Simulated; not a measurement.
Several inputs for Li3As

Cell: a COD entry, its atoms then relaxed with PBE in this cell.

Space group P6_3/mmc (No. 194); a = 4.3870, c = 7.8100 Å, γ = 120.00°.

```
site  Wyckoff  site symmetry       x       y       z
 Li1       2b           -6m2  0.0000  0.0000  0.2500
 Li3       4f            3m.  0.3333  0.6667  0.5847
  As       2c           -6m2  0.3333  0.6667  0.2500
```

One atom of each set is listed.

Reference run. The numbers come from a DFT calculation (PBE, plane waves and PAW, scalar-relativistic, 420 eV cutoff, Γ-centred 7×7×4 k-points, Fermi–Dirac smearing 0.02 eV).

It gives V_zz (10²¹ V/m²) As 2.51 (η 0.00), Li1 0.26 (η 0.00), among others. Each of these runs changes the input as listed (caps on SCF iterations aside):

A. scf.initial_density.chi_scale: not typed → 0.3
B. basis.ecutwfc: not typed → 30

Problem. Which of these changes matter for the gradients?

Solution. 

| run | As V_zz (η) | Li1 V_zz (η) | largest change of a gradient tensor, all atoms | note |
| --- | --- | --- | --- | --- |
| A | 2.51 (0.00) | 0.26 (0.00) | 0.00 | converged |
| B | 4.48 (0.00) | -0.47 (0.00) | 1.97 | converged; cutoff below the recommended one; no gap left |

Run B moves them most, on As (V_zz from 2.51 to 4.48). Run B holds a cutoff far too low, so its numbers aren't properties of the crystal.

On the reference run: With these PAW files V_zz is typically within 2 to 3 % of all-electron values, but misses above 10 % occur on Li. With a gap of 0.9 eV on this mesh, small gradients can still move by 0.1 × 10²¹ V/m² or more as the k-mesh gets denser.

Run times: 3 timed runs behind this (inputs of 8 atoms) took 1.1 to 8.4 s of wall time each, on one thread of Intel Xeon 6975P-C (Granite Rapids). Launch command: `dft run input.yaml --threads 1 --pin off --max-ram 2560MiB --backend cpu --events-out ev --progress --plain --runs-dir out`. The hosts were shared with other jobs. The program was a development build.
